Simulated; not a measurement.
**GeSe2 (I-42d): a single-point run**

Wanted: a converged single-point run for GeSe2 (I-42d), and a check of what comes out. The structure is shown as the input types it.

Program: an electronic-structure code. Level of theory: DFT PBE, scalar-relativistic, plane waves, PAW. These are calculated values, not measurements.

### 1 The starting structure

It takes space group I-42d (No. 122, tetragonal). The conventional cell has a = 4.249 Å, b = 4.249 Å, c = 6.755 Å, α = 90.00°, β = 90.00°, γ = 90.00°. Ge (site symmetry -4) has 4 Se at 1.68 Å as nearest neighbours. Around Se (site symmetry 2) lie 2 Ge at 1.68 Å.

Structure file:

```
CELL_PARAMETERS angstrom
-2.12448 2.12448 3.37730
2.12448 -2.12448 3.37730
2.12448 2.12448 -3.37730
ATOMIC_POSITIONS crystal
Ge 0.50000 0.50000 0.00000
Ge 0.25000 0.75000 0.50000
Se 0.37505 0.85858 0.98359
Se 0.14142 0.12501 0.51647
Se 0.87499 0.39146 0.01641
Se 0.60854 0.62495 0.48353
```

### 2 Running it

The input, input.yaml:

```yaml
crystal:
  lattice:
    - [-2.12448326, 2.12448326, 3.37730343]
    - [2.12448326, -2.12448326, 3.37730343]
    - [2.12448326, 2.12448326, -3.37730343]
  atoms:
    - { symbol: Ge, position: [0.5, 0.5, 0.0] }
    - { symbol: Ge, position: [0.25, 0.75, 0.5] }
    - { symbol: Se, position: [0.3750525613, 0.858577994, -0.0164116695] }
    - { symbol: Se, position: [0.141422006, 0.1250103365, 0.5164745673] }
    - { symbol: Se, position: [0.8749896635, 0.3914642308, 1.0164116695] }
    - { symbol: Se, position: [0.6085357692, 0.6249474387, 0.4835254327] }
basis:
  ecutwfc: 420
  ecutrho_ratio: 4
kpoints:
  mp_grid: { grid: [8, 8, 8] }
hamiltonian:
  xc: pbe
scf:
  occupations: { method: gaussian, width: 0.05 }
  max_iter: 80
output:
  forces: true
  stress: true
```

On the command line:

```console
> dft run input.yaml --threads 4 --pin off --max-ram 7168MiB --backend cpu --events-out ev --progress --plain --runs-dir out
```

Q: Will this input give a usable result? If not, why, and what should change?

This run ends as converged. It gives a pressure of 510 GPa and a largest force of 39.9 eV/Å, which is large; a structure far from rest gives such values too, whatever the setting.

The structure was scaled down until the atoms press into each other. The shortest distance in the input is 1.68 Å, between atoms 1 (Ge) and 5 (Se).

What to do: restore the intended size.

Of two timed runs behind this (inputs of 6 atoms), the shorter needed 7.4 s of wall time and the longer 2.3 min, on 4 threads of Arm Neoverse V2. Of these: PBE single point, 2.3 min. The hosts were shared with other jobs. The program was a development build.
